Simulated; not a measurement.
# Rb (Im-3m): a series of runs, part 2 of 2

Earlier steps stand in the parts before.

### Step 3. Relaxation of cell and atoms, PBEsol, target pressure 20 GPa, at which the enthalpy is minimised

File input.yaml:

```yaml
crystal:
  lattice:
    - [-2.8025, 2.8025, 2.8025]
    - [2.8025, -2.8025, 2.8025]
    - [2.8025, 2.8025, -2.8025]
  atoms:
    - { symbol: Rb, position: [0.0, 0.0, 0.0] }
hamiltonian:
  xc: pbesol
  pseudopotentials: { kind: paw }
kpoints:
  mp_grid: { grid: [7, 7, 7] }
scf:
  occupations: { method: fermi_dirac, width: 0.05 }
output:
  forces: true
  stress: true
  eigenvalues: true
  write_density: true
  write_potential: true
  elf: true
  volumetric_format: npy
relax:
  f_tol: 0.01
  max_steps: 40
  cell: { stress_tol: 0.05, p_target: 20.0 }
```

Potentials or basis: built-in PAW.

Started as:

```console
> dft run input.yaml --threads 2 --pin off --max-ram 5632MiB --backend cpu --events-out ev --progress --plain --runs-dir out
```

Wall time 4 s (2 threads of Intel Xeon 6975P-C (Granite Rapids), shared host); peak memory 0.39 GiB.

It converged, with:

* Free energy: -3215.0697 eV
* Relaxed volume: 25.63 Å³/atom
* Relaxed cell: a = 3.217 Å, b = 3.217 Å, c = 3.217 Å, α = 109.47°, β = 109.47°, γ = 109.47°
* Space group after relaxing (to 0.05 Å): Im-3m (No. 229)
* Energy change on relaxing (the enthalpy is what falls): +1928.4 meV/atom
* Ionic steps: 10
* Pressure after relaxing: 20.0 GPa
* Band gap on the k mesh: none (metal or under the smearing width)

The path:
```
step  energy change (eV)  largest force (eV/Å)  volume (Å³)
   1              0.0000                0.0000        88.04
   2              0.0135                0.0000        75.78
   3              0.0757                0.0000        64.72
   4              0.2091                0.0000        54.79
   5              0.4430                0.0000        45.93
   6              0.8095                0.0000        38.08
   7              1.3355                0.0000        31.18
   8              1.7640                0.0000        27.06
   9              1.9283                0.0000        25.63
  10              1.9284                0.0000        25.63
```

Final structure:
```yaml
crystal:
  lattice:
    - [-1.85748, 1.85748, 1.85748]
    - [1.85748, -1.85748, 1.85748]
    - [1.85748, 1.85748, -1.85748]
  atoms:
    - { symbol: Rb, position: [0.00000, 0.00000, 0.00000] }
```

Levels at points of the mesh, in eV from the Fermi level:
```
           k point  band 2  band 3  band 4  band 5  band 6  band 7  band 8  band 9
(0.00, 0.00, 0.00)  -12.17  -12.17  -12.17   -2.57    4.48    4.48    4.48    7.07
```

Caveat: the volume moved by over 15 %; the plane-wave basis is chosen anew once the cell has moved, so the energies of steps on either side of that aren't comparable; the PAW data sets come from PBE, with cores solved anew for the run's functional, which leaves a small shift of forces and pressure.

### Step 4. Relaxation of cell and atoms, PBEsol, target pressure 30 GPa, at which the enthalpy is minimised

Edit input.yaml of step 3 so:

```diff
@@ -18,6 +18,2 @@
   eigenvalues: true
-  write_density: true
-  write_potential: true
-  elf: true
-  volumetric_format: npy
 relax:
@@ -25,2 +21,2 @@
   max_steps: 40
-  cell: { stress_tol: 0.05, p_target: 20.0 }
+  cell: { stress_tol: 0.05, p_target: 30.0 }
```

Potentials or basis: built-in PAW.

Started as:

```console
> dft run input.yaml --threads 2 --pin off --max-ram 5632MiB --backend cpu --events-out ev --progress --plain --runs-dir out
```

What it wrote:

```text
Warning: RAYON_NUM_THREADS=2 ignored (pool sized by the plan → 2); use --threads N
Engine: dft, x86_64-unknown-linux-gnu
Pseudopotentials: kind: paw
Pseudopotential: Rb, paw, valence charge 9, recommended cutoff 420 eV (normal), Rb.paw
Functional definition: PBEsol
  exchange = pbesol_x
  correlation = pbesol_c
Crystal: 1 atoms, lattice volume = 88.043 Å³
Basis set: ecut = 420 eV, 1721 PW (Γ), exchange–correlation on 72×72×72 points (8 copies of the dense FFT grid, shifted against one another)
Bands: 9, of which v1, the nominal top of the filled ones, is band 5 counted from 1 (4 counted from 0)
Symmetry: 48 space group operations
Space group: Im-3m (ITA 229), of the structure as read, at distance tolerance 4.4e-5 Å
k-points: 20 of 343
Non-local potential: Rb, projectors of the file, l = 0: 3, l = 1: 2, l = 2: 2
PAW form: soft (Blöchl's): semilocal exchange-correlation on the pseudo side does not see the compensation charge
PAW frozen core: Rb, regenerated for the run's functional, and the local potential with it (the file was generated under x = pbe(κ = 0.804, μ = 0.2195149727645171), c = pbe(β = 0.06672455060314922))
[... 183 lines left out ...]
  E_core_change = 0.123671  (= ΣΔE_core)
  E_smearing   = -0.010226  (= −TS)
  E_closure    = 0.000000  (closes the sum)
  Σ components = -3214.364534   (vs F -3214.364534, Δ=0.00e0)
--- Forces (eV/Å), atoms counted from 1 ---
  atom   1  Rb    -0.00000000     0.00000000    -0.00000000
  max |Σ_I F_I| component: 9.24e-32 eV/Å
--- Stress (GPa, compression-positive) ---
       30.003210      -0.000000       0.000000
       -0.000000      30.003210       0.000000
       -0.000000       0.000000      30.003210
  P = ⅓ Tr σ = 30.0032 GPa (300.032 kbar)
--- Band table (eV; the first three rows and the last of 20) ---
  k-point 0: bands = ["-15.8530", "2.9391", "2.9391", "2.9391", "13.0035", "19.3632", "19.3632", "19.3632", "22.4052"]
  k-point 1: bands = ["-15.6602", "1.8547", "2.6565", "2.9069", "14.1324", "18.4359", "18.6871", "20.5027", "21.4995"]
  k-point 2: bands = ["-15.1880", "-0.1177", "2.0867", "2.8315", "14.5940", "17.0544", "19.0007", "22.3423", "22.6111"]
  k-point 19: bands = ["-14.0519", "-0.0661", "0.1736", "0.1736", "12.8803", "13.3549", "24.4738", "24.4738", "26.2540"]
--- Relaxed structure (14 steps of the walk, 14 accepted, 1 SCFs on fresh bases) ---
  F+E_penalty+E_count = -3214.36453401 eV   max|allowed force component| = 0.000e0 eV/Å   (the final SCF, on the basis selected at the relaxed cell)
  cell:  # Å, volume = 21.1332 Å³
    - [-1.7416801363237548, 1.7416801363237548, 1.7416801363237548]
    - [1.7416801363237548, -1.7416801363237548, 1.7416801363237548]
    - [1.7416801363237548, 1.7416801363237548, -1.7416801363237548]
  atoms:
    - { symbol: Rb, position: [0.0, 0.0, 0.0] }
```

Run time: 4.5 s. Hardware: 2 threads of Intel Xeon 6975P-C (Granite Rapids), shared host; peak memory 0.39 GiB.

What came out:

- Free energy: -3214.3645 eV
- Relaxed volume: 21.13 Å³/atom
- Relaxed cell: a = 3.017 Å, b = 3.017 Å, c = 3.017 Å, α = 109.47°, β = 109.47°, γ = 109.47°
- Space group after relaxing (to 0.05 Å): Im-3m (No. 229)
- Energy change on relaxing (the enthalpy is what falls): +2633.6 meV/atom
- Ionic steps: 15
- Pressure after relaxing: 30.0 GPa
- Band gap on the k mesh: none (metal or under the smearing width)

The path:
| step | energy change (eV) | largest force (eV/Å) | volume (Å³) |
| --- | --- | --- | --- |
| 1 | 0.0000 | 0.0000 | 88.04 |
| 2 | 0.0135 | 0.0000 | 75.78 |
| 3 | 0.0757 | 0.0000 | 64.72 |
| 4 | 0.2091 | 0.0000 | 54.79 |
| 5 | 0.4430 | 0.0000 | 45.93 |
| 6 | 0.8095 | 0.0000 | 38.08 |
| 7 | 1.3355 | 0.0000 | 31.18 |
| 8 | 1.9883 | 0.0000 | 25.17 |
| 9 | 2.8712 | 0.0000 | 19.98 |
| 10 | 2.4901 | 0.0000 | 21.94 |
| 11 | 2.6009 | 0.0000 | 21.31 |
| 12 | 2.6432 | 0.0000 | 21.08 |
| 13 | 2.6308 | 0.0000 | 21.15 |
| 14 | 2.6334 | 0.0000 | 21.13 |
| 15 | 2.6336 | 0.0000 | 21.13 |

Final structure:
```yaml
crystal:
  lattice:
    - [-1.74168, 1.74168, 1.74168]
    - [1.74168, -1.74168, 1.74168]
    - [1.74168, 1.74168, -1.74168]
  atoms:
    - { symbol: Rb, position: [0.00000, 0.00000, 0.00000] }
```

Levels at points of the mesh, in eV from the Fermi level:
| k point | band 2 | band 3 | band 4 | band 5 | band 6 | band 7 | band 8 | band 9 |
| --- | --- | --- | --- | --- | --- | --- | --- | --- |
| (0.00, 0.00, 0.00) | -12.04 | -12.04 | -12.04 | -1.97 | 4.39 | 4.39 | 4.39 | 7.43 |

Caveat: the volume moved by over 15 %; the plane-wave basis is chosen anew once the cell has moved, so the energies of steps on either side of that aren't comparable; the PAW data sets come from PBE, with cores solved anew for the run's functional, which leaves a small shift of forces and pressure.

### Step 5. The runs side by side

| cell | target pressure (GPa) | gap on the mesh (eV) | pressure (GPa) |
| --- | --- | --- | --- |
| relaxed to 10 GPa | 10 | none | 10.0 |
| relaxed to 20 GPa | 20 | none | 20.0 |
| relaxed to 30 GPa | 30 | none | 30.0 |

Alike in all rows: task relaxation of cell and atoms; level PBEsol; potentials or basis built-in PAW; no spin polarisation; k mesh 7 × 7 × 7; cutoff (eV) 420; smearing fermi-dirac 0.05 eV.

Caveats: the volume moved by over 15 %; the plane-wave basis is chosen anew once the cell has moved, so the energies of steps on either side of that aren't comparable; the PAW data sets come from PBE, with cores solved anew for the run's functional, which leaves a small shift of forces and pressure.

Total energies depend on the potentials used, so only differences within one code and one set of settings carry meaning.
